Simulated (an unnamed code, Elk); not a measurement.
Core-level binding energy of C in HfC

```xyz
2
Lattice="0.0000 2.3250 2.3250 2.3250 0.0000 2.3250 2.3250 2.3250 0.0000" Properties=species:S:1:pos:R:3 pbc="T T T"
Hf    2.3250    2.3250    2.3250
C     0.0000    0.0000    0.0000
```

The cell is entry 1539502 of the Crystallography Open Database, unrelaxed.

All numbers are LDA results (scalar-relativistic) from Elk 11.2.3 (with local patches), with a Γ-centred 10×10×10 k mesh, Fermi–Dirac smearing of 0.082 eV, R·Kmax = 7, lmax = 8, sphere radii Hf 2.54, C 1.63 bohr, no spin polarisation. Methods: all-electron APW+lo with Dirac cores.

Spin–orbit coupling is left out of the bands (the Dirac cores keep it), which matters for the heavy atoms. Elk's basis wasn't converged run by run.

Part or all of an electron is taken from a core state of atom 2 (C) and put into the lowest empty bands, so the cell stays neutral. The hole repeats at 3.3 Å and is shared by both spins, which makes its energy higher than that of a spin-polarised hole, most of all for deep s shells.

PAW puts the pressure of this cell at -11.86 GPa.

| hole | ground-state level below the Fermi level (eV) | ΔE per electron (eV) | level below the new Fermi level (eV) | valence charge drawn into the sphere (e) |
| --- | --- | --- | --- | --- |
| 0.50 in 1s | 261.84 | ? | 285.72 | 0.578 |
| 0.75 in 1s | 261.84 | 279.70 | 297.35 | 0.869 |
| 1.00 in 1s | 261.84 | 285.54 | 308.64 | 1.160 |

Give the missing entry: row "0.50 in 1s", column "ΔE per electron (eV)".

273.82.

Which two entries should agree by Slater's transition-state argument, and do they?

The level at half a hole and the energy of the whole hole: 285.72 against 285.54 eV, a difference of 0.18 eV. The whole hole costs 23.7 eV more than the depth of the ground-state level.

What does the unnamed code give on PAW files with a hole dataset, in the same cell and mesh (cutoff 420 eV, files made under PBE, valence without spin)?

1s 278.70 eV. The two programs treat the hole's spin and the core's relativity in different ways, so their absolute values needn't agree.

Replace the atom by N (the equivalent core). How alike is the screening?

The sphere gains 1.234 e over the ground state, against 1.160 e of valence charge with the whole hole.

The p density of states in the atom's sphere (states/eV, from each run's Fermi level), which dipole absorption from the hole's shell reaches:

```csv
E (eV),ground state,whole hole,Z+1
-1.0,0.228,0.055,0.059
-0.5,0.122,0.074,0.076
0.0,0.067,0.096,0.097
0.5,0.079,0.113,0.113
1.0,0.082,0.102,0.099
1.5,0.084,0.083,0.079
2.0,0.086,0.118,0.120
2.5,0.098,0.175,0.190
3.0,0.117,0.205,0.231
3.5,0.095,0.160,0.185
4.0,0.093,0.117,0.146
4.5,0.134,0.112,0.147
5.0,0.151,0.122,0.136
5.5,0.194,0.129,0.108
6.0,0.162,0.131,0.119
6.5,0.110,0.161,0.146
7.0,0.086,0.198,0.184
7.5,0.094,0.230,0.224
8.0,0.112,0.294,0.312
8.5,0.111,0.192,0.198
9.0,0.136,0.131,0.119
9.5,0.137,0.169,0.178
```

Wall time with 2 atoms in the input: unnamed code, 2 s, on one thread of Intel Xeon 6975P-C (Granite Rapids). Time covers all that its run computed. The hosts were shared, and the unnamed code was a development build.
